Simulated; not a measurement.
**What a change of settings does to a run on BeSe**

The cell comes from COD entry 9008837, which wasn't checked; take it as a given geometry. It differs from other determinations. The listed cell was then made from it by scaling, straining or moving an atom.

First run: DFT, PBE, PAW with the program's default frozen-core files, scalar-relativistic.

Command: `dft run input.yaml --threads 1 --pin off --max-ram 2048MiB --backend cpu --events-out ev --progress --plain --runs-dir out` The run took 12 s on 1 thread of Arm Neoverse V1 (shared host), peak memory 0.39 GiB.

```yaml
crystal:
  lattice:
    - [0.012675, 2.535, 2.535]
    - [2.535, 0.012675, 2.535]
    - [2.547675, 2.547675, 0.0]
  atoms:
    - { symbol: Be, position: [0.0, 0.0, 0.0] }
    - { symbol: Se, position: [0.75, 0.75, 0.75] }
kpoints:
  mp_grid: { grid: [10, 10, 10] }
scf:
  occupations: { method: fermi_dirac, width: 0.02 }
hamiltonian:
  xc: pbe
  pseudopotentials: { kind: paw }
output:
  forces: true
  stress: true
  eigenvalues: true
  efg: { contact_densities: true }
  write_density: true
  write_potential: true
  elf: true
  volumetric_format: npy
```

Result: converged; pressure 5.37 GPa; largest force 0.057 eV/Å; gap on the k mesh 2.51 eV; 6 SCF iterations.

A second input differs as follows:

```diff
@@ -11,4 +11,6 @@
 scf:
   occupations: { method: fermi_dirac, width: 0.02 }
+  convergence: { dr2_threshold: -1.0e-06 }
+  max_iter: 50
 hamiltonian:
   xc: pbe
@@ -19,7 +21,3 @@
   eigenvalues: true
   efg: { contact_densities: true }
-  write_density: true
-  write_potential: true
-  elf: true
-  volumetric_format: npy
```

Question: What is wrong with it, and what does the program do?

Answer: The fault is a threshold that can't be met. The run refused before any iteration. The log ends:
```
Error: invalid value for `scf.convergence.dr2_threshold`: must be finite and > 0; got -0.000001 eV
```
